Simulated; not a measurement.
**AgB2: compression at zero temperature**

An exercise on one series of results from a longer session: the logs are not shown, and one member is left open.

Method: DFT PBEsol, scalar-relativistic, plane waves, PAW.

2 further runs of the same task are left out: 2 set aside as unsound or not needed.

**The starting structure**

It takes space group P6/mmm (No. 191, hexagonal). Conventional cell: a = 3.006 Å, b = 3.006 Å, c = 3.948 Å, α = 90.00°, β = 90.00°, γ = 120.00°. Around Ag (site symmetry 6/mmm) lie 12 B at 2.63 Å and 6 Ag at 3.01 Å. B (site symmetry -6m2) is surrounded by 3 B at 1.74 Å.

As a file:

```cif
data_structure
_symmetry_space_group_name_H-M 'P6/mmm'
_symmetry_Int_Tables_number 191
_cell_length_a 3.0060
_cell_length_b 3.0060
_cell_length_c 3.9485
_cell_angle_alpha 90.000
_cell_angle_beta 90.000
_cell_angle_gamma 120.000
_cell_volume 30.90
loop_
_atom_site_label
_atom_site_type_symbol
_atom_site_symmetry_multiplicity
_atom_site_Wyckoff_symbol
_atom_site_fract_x
_atom_site_fract_y
_atom_site_fract_z
_atom_site_occupancy
Ag1 Ag 1 a 0.00000 0.00000 0.00000 1
B1 B 2 d 0.33333 0.66667 0.50000 1
```

This cell was relaxed beforehand with the same method: volume 10.30 Å³/atom, gap on the mesh none (metal).

The first run:

input.yaml reads:

```yaml
crystal:
  lattice:
    - [3.0347694549, 0.0, 0.0]
    - [-1.5173847275, 2.6281874426, 0.0]
    - [0.0, 0.0, 3.9862991564]
  atoms:
    - { symbol: Ag, position: [0.0, 0.0, 0.0] }
    - { symbol: B, position: [0.3333333333, 0.6666666667, 0.5] }
    - { symbol: B, position: [0.6666666667, 0.3333333333, 0.5] }
basis:
  ecutwfc: 420
kpoints:
  mp_grid: { grid: [18, 18, 10] }
hamiltonian:
  xc: pbesol
scf:
  occupations: { method: gaussian, width: 0.1 }
output:
  forces: true
  stress: true
  eigenvalues: true
relax:
  adjacent_minimum: "off"
  f_tol: 0.008
  max_steps: 50
  cell: { stress_tol: 0.08, p_target: -3.0 }
```

Started as:

```sh
$ dft run input.yaml --threads 1 --pin off --max-ram 2560MiB --backend cpu --events-out ev --progress --plain --runs-dir out
```

Among the steps run: Relaxing at -3 GPa; Relaxing at 3 GPa; Target pressure 8 GPa; Relaxing at 15 GPa; Relaxing at 30 GPa; 60 GPa.

One of the session's tables, all rows but one given; the rest of the session is left out.

It belongs to the step «Volume, cell and gap against pressure». Lengths are those of the vectors of the cell that was run:

```
P (GPa)  V (Å³/atom)  a (Å)  b (Å)  c (Å)  ΔH (eV/atom)
     -3        10.51  3.020  3.020  3.990        -0.195
      0        10.30  3.006  3.006  3.948         0.000
      3        10.12  2.993  2.993  3.911         0.191
      8         9.85  2.974  2.974  3.857         0.502
     15            ?      ?      ?      ?             ?
     30         8.98  2.906  2.906  3.684         1.790
     60         8.22  2.838  2.838  3.537         3.396
```

**Question.** Estimate the row for P (GPa) = 15.

Worked estimate for «V (Å³/atom)». A straight line through the neighbours (8, 9.85) and (30, 8.98) gives 9.85 + (8.98 − 9.85) × (15 − 8) / (30 − 8) = 9.57; a parabola fitted to 4 rows on both sides gives 9.55.

As computed: V (Å³/atom): 9.52; a (Å): 2.949; b (Å): 2.949; c (Å): 3.794; ΔH (eV/atom): 0.925. In «V (Å³/atom)» the line misses by +0.05 and the parabola by +0.03.

ΔH is E + PV over the energy at zero pressure; a, b and c are the vectors of the computed cell. 

Timing: 7 timed runs behind this (inputs of 3 atoms) took 21 to 38 s of wall time each (median 25 s), on one thread of Arm Neoverse V1 or Arm Neoverse V2. Of these: PBEsol cell relaxation, 21 s. The hosts were shared with other jobs. The program was a development build.
